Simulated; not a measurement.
# Mn3SnN (Pm-3m): notebook, part 2 of 2

Earlier steps stand in the parts before.

## Step 3: Single point, PBE, non-collinear spin, random start

input.yaml reads:

```yaml
crystal:
  lattice:
    - [4.06, 0.0, 0.0]
    - [0.0, 4.06, 0.0]
    - [0.0, 0.0, 4.06]
  atoms:
    - { symbol: Sn, position: [0.0, 0.0, 0.0] }
    - { symbol: Mn, position: [0.5, 0.5, 0.0], spin: 1.6, spin_axis: [1.124, 0.626, 0.952] }
    - { symbol: Mn, position: [0.5, 0.0, 0.5], spin: 3.7, spin_axis: [-1.351, 0.145, 3.441] }
    - { symbol: Mn, position: [0.0, 0.5, 0.5], spin: 2.43, spin_axis: [0.922, 0.322, -2.225] }
    - { symbol: "N", position: [0.5, 0.5, 0.5] }
hamiltonian:
  xc: pbe
  pseudopotentials: { kind: paw }
magnetization:
  noncollinear: true
  spin_orbit: false
kpoints:
  mp_grid: { grid: [5, 5, 5] }
scf:
  occupations: { method: fermi_dirac, width: 0.05 }
output:
  forces: true
  stress: true
  eigenvalues: true
```

Potentials or basis: built-in PAW.

Started as:

```bash
$ dft run input.yaml --threads 2 --pin off --max-ram 5632MiB --backend cpu --events-out ev --progress --plain --runs-dir out
```

The log of the run:

```text
Warning: RAYON_NUM_THREADS=2 ignored (pool sized by the plan → 2); use --threads N
Engine: dft, x86_64-unknown-linux-gnu
Pseudopotentials: kind: paw
Pseudopotential: Sn, paw, valence charge 14, recommended cutoff 420 eV (normal), Sn.paw
Pseudopotential: Mn, paw, valence charge 15, recommended cutoff 420 eV (normal), Mn.paw
Pseudopotential: N, paw, valence charge 5, recommended cutoff 420 eV (normal), N.paw
Functional definition: PBE
  parameter kappa = 0.804
  parameter beta = 0.06672455060314922
  exchange = pbe_x(kappa = kappa, mu = beta*pi^2/3)
  correlation = pbe_c(beta = beta)
Crystal: 5 atoms, lattice volume = 66.923 Å³
[... 86 lines left out ...]
  E_ewald      = -7480.084373
  E_smearing   = -0.039594  (= −TS)
  E_closure    = -0.000000  (closes the sum)
  Σ components = -18105.483846   (vs F -18105.483846, Δ=0.00e0)
--- Forces (eV/Å), atoms counted from 1 ---
  atom   1  Sn    -0.00000000     0.00000000     0.00000000
  atom   2  Mn    -0.00000000     0.00000000     0.00000000
  atom   3  Mn    -0.00000000     0.00000000     0.00000000
  atom   4  Mn    -0.00000000     0.00000000     0.00000000
  atom   5  N      0.00000000     0.00000000     0.00000000
  max |Σ_I F_I| component: 1.07e-22 eV/Å
--- Stress (GPa, compression-positive) ---
       -6.284589       0.000000       0.000000
        0.000000      -6.288931       0.000000
        0.000000       0.000000      -6.285451
  P = ⅓ Tr σ = -6.2863 GPa (-62.863 kbar)
--- Band table (eV; the first three rows and the last of 27) ---
  k-point 0: bands = ["-65.0074", "-65.0073", "-64.9952", "-61.9207", "-61.9206", "-61.9069", "-33.7979", "-33.7978", "-33.7978", "-33.7740", "-33.7740", "-33.7739", "-33.7404", "-33.7404", "-33.7404", "-30.9480", "-30.9479", "-30.9478", "-30.6471", "-30.6470", "-30.6470", "-30.6336", "-30.6336", "-30.6335", "-5.6396", "-5.6266", "-5.6266", "-5.6206", "-5.6205", "-5.6205", "-5.6176", "-5.6176", "-5.6176", "-5.6134", "-0.6051", "-0.6051", "6.0739", "6.0739", "11.0227", "11.0227", "11.0227", "11.1269", "11.1269", "11.1269", "12.2549", "12.5587", "12.5587", "12.5590", "12.7226", "12.7229", "12.9039", "12.9042", "12.9043", "13.5037", "14.0782", "14.0785", "14.0785", "14.7499", "14.9523", "14.9526", "16.2949", "16.2949", "16.2949", "16.3822", "16.3822", "16.3823", "16.4559", "16.4559", "16.4565", "16.4907", "16.4907", "16.4907", "16.5456", "16.6344", "16.6347", "17.4499", "17.4500", "17.4501"]
  k-point 1: bands = ["-65.0074", "-65.0063", "-64.9962", "-61.9206", "-61.9194", "-61.9080", "-33.7957", "-33.7957", "-33.7930", "-33.7742", "-33.7728", "-33.7727", "-33.7461", "-33.7435", "-33.7435", "-30.9480", "-30.9476", "-30.9475", "-30.6481", "-30.6461", "-30.6461", "-30.6353", "-30.6352", "-30.6352", "-5.6345", "-5.6215", "-5.6207", "-5.6207", "-5.6200", "-5.6186", "-5.6176", "-5.6176", "-5.6171", "-5.6057", "-0.4688", "-0.4619", "6.2414", "6.2525", "10.3250", "10.3682", "10.8384", "10.8384", "11.0677", "11.0678", "12.2229", "12.4644", "12.5843", "12.5845", "12.5893", "12.6876", "12.8108", "12.8110", "13.0049", "13.3160", "13.9717", "14.1427", "14.1784", "14.1787", "14.8108", "15.0333", "15.4510", "15.4511", "15.6932", "16.1566", "16.2568", "16.3188", "16.3191", "16.4359", "16.5891", "16.6551", "17.0713", "17.0714", "17.3272", "17.4241", "17.5295", "17.5296", "17.7375", "17.7375"]
  k-point 2: bands = ["-65.0073", "-65.0039", "-64.9986", "-61.9206", "-61.9167", "-61.9107", "-33.7922", "-33.7922", "-33.7806", "-33.7744", "-33.7691", "-33.7691", "-33.7599", "-33.7501", "-33.7500", "-30.9485", "-30.9471", "-30.9470", "-30.6497", "-30.6435", "-30.6435", "-30.6390", "-30.6390", "-30.6381", "-5.6296", "-5.6209", "-5.6209", "-5.6192", "-5.6177", "-5.6177", "-5.6167", "-5.6163", "-5.6023", "-5.5898", "-0.2293", "-0.2081", "6.4645", "6.5195", "9.8015", "9.9459", "10.5991", "10.5991", "10.9284", "10.9517", "11.0014", "11.0015", "12.3048", "12.3048", "12.6408", "12.8500", "12.8500", "12.9314", "13.2557", "13.6048", "13.7094", "13.7451", "14.5800", "14.5800", "14.7399", "15.0418", "15.0418", "15.0668", "15.6220", "16.0762", "16.0763", "16.1903", "16.2430", "16.4050", "16.4618", "16.6748", "17.3854", "17.3972", "17.3973", "17.7014", "18.1375", "18.4804", "18.4804", "18.4956"]
  k-point 26: bands = ["-65.0036", "-65.0035", "-65.0024", "-61.9164", "-61.9163", "-61.9151", "-33.8043", "-33.8042", "-33.7897", "-33.7887", "-33.7886", "-33.7500", "-33.7500", "-33.7496", "-33.7232", "-30.9760", "-30.9758", "-30.8867", "-30.6662", "-30.6655", "-30.6654", "-30.6205", "-30.6204", "-30.6197", "-5.6333", "-5.6332", "-5.6332", "-5.6307", "-5.6307", "-5.6306", "-5.5953", "-5.5829", "-5.5829", "-5.5705", "0.5249", "0.5250", "7.9519", "7.9519", "8.8562", "8.8634", "8.8634", "8.8686", "8.8982", "8.8983", "12.0177", "12.0178", "12.2678", "12.3614", "12.4229", "12.4229", "13.5506", "13.5508", "13.5614", "13.6538", "13.6540", "13.7547", "14.1565", "14.2960", "14.3515", "14.3517", "14.4332", "14.5692", "14.5694", "15.1509", "15.1512", "16.5381", "16.5384", "16.6685", "16.9089", "16.9883", "17.0107", "17.0109", "17.6480", "17.6483", "18.0627", "18.2355", "18.2355", "18.3357"]
```

Run time: 68 s. Hardware: 2 threads of Intel Xeon Platinum 8375C at 2.90GHz (Ice Lake), shared host; peak memory 0.64 GiB.

What came out:

* Free energy: -18105.4838 eV
* Pressure: -6.3 GPa
* Band gap on the k mesh: none (metal or under the smearing width)
* Net moment: 0.00 μB per cell
* Absolute moment: 9.28 μB per cell

Moments on the atoms (μB; x, y, z):
```
Sn   0.00  0.00  0.00
Mn   2.19  0.92  1.17
Mn  -2.13 -0.61  1.46
Mn  -0.06 -0.32 -2.63
N    0.00  0.00  0.00
```

Caveat: the starting moments weren't kept. With open d or f shells a metallic result of PBE can be an artefact of self-interaction; +U or a hybrid may open a gap.
